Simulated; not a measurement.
## Molecular dynamics of Li2PbSiS4

Method: PBE, scalar-relativistic; no spin polarisation; PAW, 420 eV, Γ-centred 3×3×3 mesh, 0.05 eV Gaussian smearing; PAW files: the program's generated set soft_2.

The chain of runs began from a cell as deposited in COD, expanded in volume.

A 1×1×2 supercell of the relaxed crystal (16 atoms) starts from its ideal positions with Maxwell–Boltzmann velocities for 600 K; NVT with a Langevin thermostat, time step 3.0 fs.

```yaml
crystal:
  lattice:
    - [-3.2431425105, 3.2431425105, 3.9404953684]
    - [3.2431425105, -3.2431425105, 3.9404953684]
    - [6.4862850209, 6.4862850209, -7.8809907367]
  atoms:
    - { symbol: Li, position: [0.75, 0.25, 0.25] }
    - { symbol: Li, position: [0.25, 0.75, 0.25] }
    - { symbol: Si, position: [0.0, 0.0, 0.0] }
    - { symbol: Pb, position: [0.5, 0.5, 0.0] }
    - { symbol: S, position: [0.3480011967, 0.3480011967, 0.1907982545] }
    - { symbol: S, position: [0.6519988033, 0.0335953122, 0.0] }
    - { symbol: S, position: [0.9664046878, 0.9664046878, 0.3092017455] }
    - { symbol: S, position: [0.0335953122, 0.6519988033, 0.0] }
    - { symbol: Li, position: [0.75, 0.25, 0.75] }
    - { symbol: Li, position: [0.25, 0.75, 0.75] }
    - { symbol: Si, position: [0.0, 0.0, 0.5] }
    - { symbol: Pb, position: [0.5, 0.5, 0.5] }
    - { symbol: S, position: [0.3480011967, 0.3480011967, 0.6907982545] }
    - { symbol: S, position: [0.6519988033, 0.0335953122, 0.5] }
    - { symbol: S, position: [0.9664046878, 0.9664046878, 0.8092017455] }
    - { symbol: S, position: [0.0335953122, 0.6519988033, 0.5] }
basis:
  ecutwfc: 420
  ecutrho_ratio: 4
kpoints:
  mp_grid: { grid: [3, 3, 3] }
hamiltonian:
  xc: pbe
scf:
  occupations: { method: gaussian, width: 0.05 }
output:
  forces: true
  stress: true
  eigenvalues: true
md:
  timestep: 3.0
  n_steps: 30
  ensemble: nvt_langevin
  temperature: 600
  initial_velocities: maxwell_boltzmann
  seed: 906964
```

Launched as:
```sh
dft run input.yaml --threads 8 --pin off --max-ram 12288MiB --backend cpu --events-out ev --progress --plain --runs-dir out
```

Task: How do temperature, potential energy and pressure develop over the first steps?

Result: Kinetic energy flows into the lattice: the temperature goes from 562 K to a minimum of 218 K at 48 fs and stands at 533 K after 90 fs, with the potential energy 43 meV/atom over the start. Starting from the bottom of their wells, the modes swing together and trade kinetic for potential energy, and the thermostat adds or takes energy besides: kinetic plus potential energy has changed by 40 meV/atom at the last step. On so few atoms its random kicks make the temperature jump from step to step. The run is far too short for thermal averages. The temperature counts 3N degrees of freedom, and the pressure holds the kinetic part.

```tsv
t (fs)	T (K)	E_pot − E_pot(0) (meV/atom)	P (GPa)	rms shift (Å)
0.0	562	0.0	0.35	0.000
9.0	518	11.6	0.72	0.090
18.0	329	26.8	1.11	0.163
27.0	360	32.2	1.15	0.208
36.0	428	35.7	0.66	0.236
45.0	246	46.9	0.12	0.251
54.0	238	48.2	-0.15	0.246
63.0	374	47.7	-0.37	0.229
72.0	394	48.6	-0.30	0.218
81.0	468	46.6	0.25	0.218
90.0	533	43.4	1.14	0.230
```

Task: At t = 69.0 fs the atoms stand as follows. Give the forces (eV/Å).
```xyz
16
Lattice="-3.243 3.243 3.940 3.243 -3.243 3.940 6.486 6.486 -7.881" Properties=species:S:1:pos:R:3 pbc="T T T"
Li    0.095    3.098    2.272
Li    3.469    0.141    1.875
Si    0.006    0.028   -0.011
Pb    0.104   -0.017    3.994
S     1.440    1.230    1.142
S    -1.888    1.872    2.904
S     2.007    1.881    5.081
S     2.252   -1.882    2.490
Li    3.344    6.730   -1.902
Li    6.444    3.227   -1.966
Si    3.167    3.186   -4.003
Pb    3.339    3.175   -0.066
S     4.366    4.486   -2.634
S     1.257    5.467   -1.466
S     5.085    5.322    1.200
S     5.312    1.411   -1.253
```

Result: 
```tsv
atom	Fx	Fy	Fz
Li1	0.15	0.15	-0.30
Li2	-0.06	-0.12	0.10
Si3	0.33	-0.08	0.12
Pb4	-0.23	-0.11	0.07
S5	-1.04	-0.18	0.10
S6	-0.62	0.26	-0.30
S7	0.17	0.17	-0.16
S8	-0.04	-0.82	0.77
Li9	-0.06	-0.16	-0.18
Li10	0.10	0.61	-0.03
Si11	0.94	1.17	-0.03
Pb12	0.03	0.34	-0.06
S13	-0.02	-0.49	-0.53
S14	-0.15	-0.19	0.63
S15	1.13	0.58	-0.68
S16	-0.63	-1.12	0.48
```

Run time: 2.3 min on 8 threads of Arm Neoverse V2 (shared host), peak memory 1.4 GiB.

These numbers lack spin–orbit coupling.
